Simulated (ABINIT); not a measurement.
Runs of ABINIT 10.8.3 (patched build) on SiC (Moissanite 3C). Symmetry: F-43m, No. 216, cubic system. Conventional cell: a = 4.358 Å, b = 4.358 Å, c = 4.358 Å, α = 90.00°, β = 90.00°, γ = 90.00°. Si (site symmetry -43m) has 4 C at 1.89 Å as nearest neighbours. C (site symmetry -43m) has 4 Si at 1.89 Å as nearest neighbours. 

```tsv
task	level	potentials or basis	cell	k mesh	cutoff (eV)	fine-grid cutoff	gap on the mesh (eV)	pressure (GPa)	V0 of scaled cells (Å³/atom)	B0 (GPa)
equation of state	PBE	SPMS NC PBE v1.0	as given	10 × 10 × 10	898	-	-	-	10.51	212
band structure	SCAN	JTH PAW PBE v2.0	as given	10 × 10 × 10	653	1251.72 eV	1.69	1.7	-	-
band structure	r2SCAN	SG15 NC PBE v1.2	as given	10 × 10 × 10	1333	-	1.72	1.2	-	-
equation of state	BLYP+D3	JTH PAW PBE v2.0	as given	10 × 10 × 10	544	1088.46 eV	-	-	(b)	(a)
single point	PBEsol	PseudoDojo NC SR PBEsol v0.4.1 standard	cell relaxed	8 × 8 × 8	1007	-	1.24	-0.3	-	-
equation of state	PBEsol	PseudoDojo NC SR PBEsol v0.4 stringent	as given	10 × 10 × 10	1116	-	-	-	10.34	(d)
equation of state	PBE	PseudoDojo NC SR PBE v0.5 standard	as given	10 × 10 × 10	1116	-	-	-	10.50	212
band structure	r2SCAN	PseudoDojo NC SR PBE v0.4 stringent	as given	10 × 10 × 10	1333	-	1.61	3.6	-	-
band structure	AM05	PseudoDojo NC SR PBEsol v0.4.1 standard	as given	10 × 10 × 10	1116	-	1.23	(c)	-	-
equation of state	HCTH407	PseudoDojo NC SR PBE v0.4.1 standard	as given	10 × 10 × 10	1116	-	-	-	10.27	215
band structure	BLYP	JTH PAW PBE v2.0	as given	10 × 10 × 10	544	1088.46 eV	1.70	8.1	-	-
band structure	OLYP	PseudoDojo NC SR PBE v0.4.1 standard	as given	10 × 10 × 10	1116	-	1.49	-2.2	-	-
```

Alike in all rows: no spin polarisation; smearing fermi-dirac 0.05 eV.

Question: Estimate the missing entries.

Answer: (a) 205; (b) 10.57; (c) -0.7; (d) 221.

Caveats: pressures at fixed basis lie under the slope of the energies (some runs); the potentials were made for another functional, which shifts forces and pressure (some runs); the PAW data sets were made with another functional, which shifts forces and pressure a little (some runs); a meta-GGA on norm-conserving files made for a GGA shifts volumes by about 1 % (some runs); a meta-GGA on potentials with a model core is unreliable (some runs).

A k mesh can miss the band edges.

Timing: 12 timed runs behind this (inputs of 2 atoms) took 9.6 s to 12 min of wall time each (median 89 s), on one thread of Arm Neoverse V1. For example: PBEsol single point, 9.6 s; OLYP band structure, 52 s; AM05 band structure, 70 s; PBE equation of state (2 runs), 68 s to 1.8 min each; HCTH407 equation of state, 2.2 min; r2SCAN band structure (2 runs), 5.3 to 12 min each. Launch command: `abinit run.abi > log 2>&1`. The times give a sense of scale, and aren't a controlled comparison. The hosts were shared, so the times are rough.
